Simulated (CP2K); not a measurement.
## MgAl2C2 in CP2K: the effect of functional

The system is MgAl2C2.

```xyz
5
Lattice="3.3770 0.0000 0.0000 -1.6885 2.9246 0.0000 0.0000 0.0000 5.8170" Properties=species:S:1:pos:R:3 pbc="T T T"
Al    1.6885    0.9749    3.6222
Al    0.0000    1.9497    2.1948
Mg    0.0000    0.0000    0.0000
C     1.6885    0.9749    1.5438
C     0.0000    1.9497    4.2732
```

Alike in all runs:

```yaml
Program: CP2K 2026.2
Task: band structure
Density_cutoff: 19048 eV
k_mesh: 7 × 7 × 4
Occupations: fermi-dirac, width 0.05 eV
Spin: no spin polarisation
```

Problem. One run gave: gap on the mesh 2.12 eV; pressure -0.7 GPa; largest force 2.98 eV/Å. Which functional did it use?
A. r2SCAN
B. PBEsol
C. LDA

Solution. A.

```tsv
functional	potentials or basis	gap on the mesh (eV)	pressure (GPa)	largest force (eV/Å)
LDA	GTH_POTENTIALS Al GTH-PADE-q3, Mg GTH-PADE-q10, C GTH-PADE-q4; TZVP-MOLOPT-PBE-GTH basis	1.77	-3.5	2.91
PBEsol	POTENTIAL_UZH Al GTH-PBE-q3, Mg GTH-PBE-q10, C GTH-PBE-q4; TZVP-MOLOPT-PBE-GTH basis	1.70	3.1	3.12
r2SCAN	POTENTIAL_UZH Al GTH-SCAN-q3, Mg GTH-SCAN-q10, C GTH-SCAN-q4; TZVP-MOLOPT-SCAN-GTH basis	2.12	-0.7	2.98
```

Caveats: the basis of atomic orbitals isn't converged, which shifts pressures, moduli and gaps; forces of over 1 eV/Å show positions far from the minimum, so gaps and moduli don't describe the material at rest (some runs); the potentials were made for another functional, which shifts forces and pressure (some runs); the mesh misses the band edges, which the band path finds closer together (some runs).

Wall time of the runs with 5 atoms in the input: LDA band structure, 90 s; PBEsol band structure, 99 s; r2SCAN band structure, 6.3 min. They ran on one thread of Arm Neoverse V2. Launch command: `OMP_NUM_THREADS=1 cp2k.psmp -i mgal2c2_bands.inp -o mgal2c2_bands.out`. Each time covers all that its run computed. The hosts were shared with other jobs, which can slow a run.
